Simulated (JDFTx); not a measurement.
The system is BeCo.

```
Co Be
1.0
     2.60600    0.00000    0.00000
     0.00000    2.60600    0.00000
     0.00000    0.00000    2.60600
Co Be
1 1
Direct
  0.50000 0.50000 0.50000
  0.00000 0.00000 0.00000
```

| Item | Value |
| --- | --- |
| Program | JDFTx 1.7.0 (patched build) |
| Task | single point |
| Functional | PBE |
| Potentials or basis | PseudoDojo-SR-PBE-0.5-standard with smoothed tails |
| Cutoff | 1306 eV |
| Density cutoff | 10449 eV |
| k mesh | 10 × 10 × 10 |
| Occupations | fermi-dirac, width 0.05 eV |
| Spin | collinear spin, ferromagnetic start |
| Starting moments | [2.0, 0.0] μB |

On this cell: pressure -2.2 GPa; largest force zero by symmetry; net moment 0.48 μB per cell; site moments Co +0.52; Be -0.01 μB; band gap on the k mesh none (metal or under the smearing width).

The same run follows on a disturbed copy (atoms moved at random, drawn with an rms of 0.05 Å):

```
Co Be
1.0
     2.60600    0.00000    0.00000
     0.00000    2.60600    0.00000
     0.00000    0.00000    2.60600
Co Be
1 1
Direct
  0.49708 0.50380 0.50797
  0.99031 0.99964 0.98884
```

Task: What does the disturbed cell give?

Result: The energy (extrapolated to zero smearing) moves by +5.5 meV/atom; pressure -2.0 GPa; largest force 0.409 eV/Å; net moment 0.48 μB per cell; site moments Co +0.51; Be -0.01 μB; band gap on the k mesh none (metal or under the smearing width).

Forces on the atoms (eV/Å):
```
Co  -0.135 -0.082 -0.377
Be   0.134  0.083  0.377
```

Stress tensor (GPa, compression positive):
```
-1.95  0.03  0.14
 0.03 -1.93  0.09
 0.14  0.09 -2.16
```

Time and hardware: of two timed runs behind this (PBE single point; inputs of 2 atoms), the shorter needed 3 min of wall time and the longer 28 min, on one thread of Intel Xeon Platinum 8259CL (Skylake/Cascade Lake). Launch command: `jdftx -c 1 -i BeCo.in -o BeCo.out`. The hosts were shared, so the times are rough.
